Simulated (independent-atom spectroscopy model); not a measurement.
Photoelectron survey of ErS

Material: ErS, density 8.215 g/cm³ (from a cell in the Crystallography Open Database). Peak areas are calculated for a homogeneous solid (computed cross sections, dipole angular factors, TPP-2M paths, tabulated binding energies of the elements, no chemical shifts). The TPP-2M gap parameter is set to 0, which shortens the paths if the solid is an insulator. Listed are full shells bound by more than 14 eV, with kinetic energy above 150 eV and area above 1 % of the strongest (a doublet is listed only if both partners pass the cuts on binding and kinetic energy, and then whole if its stronger partner passes 1 %); Auger lines and the 2s levels of N, O and F are left out, and shallow levels are bands in real solids.

Conditions: photon energy 1253.6 eV, 54.7° between source and analyser.

```
binding energy (eV)  assignment  relative intensity
               24.7    Er 5p3/2                 4.8
               31.4    Er 5p1/2                 2.2
               50.6       Er 5s                 2.4
              162.5     S 2p3/2                10.7
              163.6     S 2p1/2                 5.4
              167.6       Er 4d               100.0
              230.9        S 2s                11.4
              320.2    Er 4p3/2                29.5
              366.2    Er 4p1/2                12.2
              449.8       Er 4s                 9.9
```

Problem. How do the shares of the listed intensity compare with the atomic fractions?

Solution. Er: 85.4 % of the intensity, 50.0 % of the atoms; S: 14.6 % of the intensity, 50.0 % of the atoms. Subshell cross sections and mean free paths differ from peak to peak.
